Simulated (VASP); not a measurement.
Crystal: ZrH2.

```
CELL_PARAMETERS angstrom
0.00000 2.40923 2.40923
2.40923 0.00000 2.40923
2.40923 2.40923 0.00000
ATOMIC_POSITIONS crystal
Zr 0.00000 0.00000 0.00000
H 0.25000 0.25000 0.25000
H 0.75000 0.75000 0.75000
```

The cell is a database's computed one.

- Program: VASP 6.6.1
- Task: single point
- Functional: PBE
- Potentials or basis: VASP PAW PBE potentials, release 64 (Zr_sv, H)
- Cutoff: 520 eV
- k mesh: 10 × 10 × 10
- Occupations: fermi-dirac, width 0.05 eV
- Spin: no spin polarisation

On this cell: pressure -0.9 GPa; largest force zero by symmetry; band gap on the k mesh none (metal or under the smearing width).

The same run follows on a disturbed copy (atoms moved at random, drawn with an rms of 0.05 Å):

```
CELL_PARAMETERS angstrom
0.00000 2.40923 2.40923
2.40923 0.00000 2.40923
2.40923 2.40923 0.00000
ATOMIC_POSITIONS crystal
Zr 0.00908 0.98906 0.99381
H 0.24951 0.25506 0.25032
H 0.75775 0.74957 0.73269
```

Question: What does the disturbed cell give?

Answer: The energy (extrapolated to zero smearing) moves by +3.4 meV/atom; pressure -0.7 GPa; largest force 0.295 eV/Å; band gap on the k mesh none (metal or under the smearing width).

Forces on the atoms (eV/Å):
```
Zr   0.197 -0.158  0.153
H   -0.250  0.025 -0.061
H    0.053  0.133 -0.092
```

Stress tensor (GPa, compression positive):
```
-0.74  0.10 -0.39
 0.10 -0.75 -1.24
-0.39 -1.24 -0.75
```

Cost: of two timed runs behind this (PBE single point; inputs of 3 atoms), the shorter needed 14 s of wall time and the longer 2.5 min, on one MPI rank of Intel Xeon Platinum 8488C (Sapphire Rapids). Launch command: `mpirun -np 1 vasp_std > vasp.out`. The hosts were shared, so the times are rough.
